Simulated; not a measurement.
## A series in volume ratio on La₂Sb

Results calculated with an electronic-structure code, not measured. Plane-wave density functional theory, PAW datasets, Gaussian smearing 0.05 eV: equation of state, the given zero-pressure cell scaled in volume with shape and atoms relaxed.

The cell before it is scaled or strained (space group I4/mmm, No. 139):
```
cell vectors (Å)
  -2.2932     2.2932     8.9952
   2.2932    -2.2932     8.9952
   2.2932     2.2932    -8.9952
atoms (fractions of the cell vectors)
La  0.50000  0.00000  0.50000
La  0.00000  0.50000  0.50000
La  0.32080  0.32080  0.00000
La  0.67920  0.67920  0.00000
Sb  0.13810  0.13810  0.00000
Sb  0.86190  0.86190  0.00000
```

Settings of every row: functional PBE; exact exchange fraction 0; fraction rule fixed; exchange screening 0 Å⁻¹; dispersion D3(BJ); spin treatment none; moment partition spheres; spin axis none; wave cutoff 420 eV; k mesh 8x8x8.

Atom hubbard u: 0 on all atoms.

Limits: no spin-orbit coupling, which matters for these elements.

```csv
row,volume ratio,V (Å³/atom),pressure (GPa),energy above given cell (meV per atom)
1,0.96,30.276,2.47,9.52
2,0.98,30.906,?,?
3,1,31.537,0.01,0
4,1.02,32.168,-1.06,2.07
5,1.04,32.799,-2.02,8.14
```

Question: what pressure and energy above given cell should row 2 give?

Worked fit of pressure. Take u = (V_r/V)^(2/3) − 1 with V_r = 31.852 Å³ an atom, which is twice the finite (Eulerian) strain; such expansions in the strain, on which the Birch-Murnaghan equation of state is built, carry the rest volume and the bulk modulus. The shown rows have u = 0.03441, 0.00665, -0.00656, -0.01934. Least squares give pressure = −0.537 + 80.58 × u + 198 × u² GPa; a straight line predicts inner rows, each left out in turn, worse (root mean square 0.087 against 0.0063 GPa). All shown rows lie on it to the printed digit. The pressure vanishes at u = 0.0066, or V = 31.54 Å³ an atom, and there the bulk modulus with shape and atoms relaxed is B = −V dP/dV = (2/3)(1 + u) dP/du = 55.8 GPa. The withheld row has u = 0.0203, so the fit gives −0.537 + 80.58 × (0.0203) + 198 × (0.0203)² = 1.18 GPa.

The calculation gave 1.17 GPa. The fit lies 0.01 GPa (0.22 % of the column's range) above it, one unit of the last digit.

Worked fit of energy above given cell. Take u = (V_r/V)^(2/3) − 1 with V_r = 31.852 Å³ an atom, which is twice the finite (Eulerian) strain; such expansions in the strain, on which the Birch-Murnaghan equation of state is built, carry the rest volume and the bulk modulus. The shown rows have u = 0.03441, 0.00665, -0.00656, -0.01934. Least squares give energy above given cell = 0.51 − 158.3 × u + 12210.3 × u² meV per atom; a straight line predicts inner rows, each left out in turn, worse (root mean square 5.4 against 0.0078 meV per atom). All shown rows lie on it to the printed digit. Its lowest point lies at u = 0.0065, or V = 31.54 Å³ an atom, and the curvature there gives the bulk modulus with shape and atoms relaxed, B = (4/9)(1 + u)² E″(u)/V = 55.8 GPa. The withheld row has u = 0.0203, so the fit gives 0.51 − 158.3 × (0.0203) + 12210.3 × (0.0203)² = 2.33 meV per atom.

The calculation gave 2.33 meV per atom. The fit meets it to the printed digit.

Cost: 5 of the runs behind this (inputs of 6 atoms) took 9.5 to 15 s of wall time each (median 13 s), on 8 threads of Arm Neoverse V2. Launch command: `dft run input.yaml --threads 8 --pin off --max-ram 12288MiB --backend cpu --events-out ev --progress --plain --runs-dir out`. The hosts were shared, so the times are rough. The program was a development build.
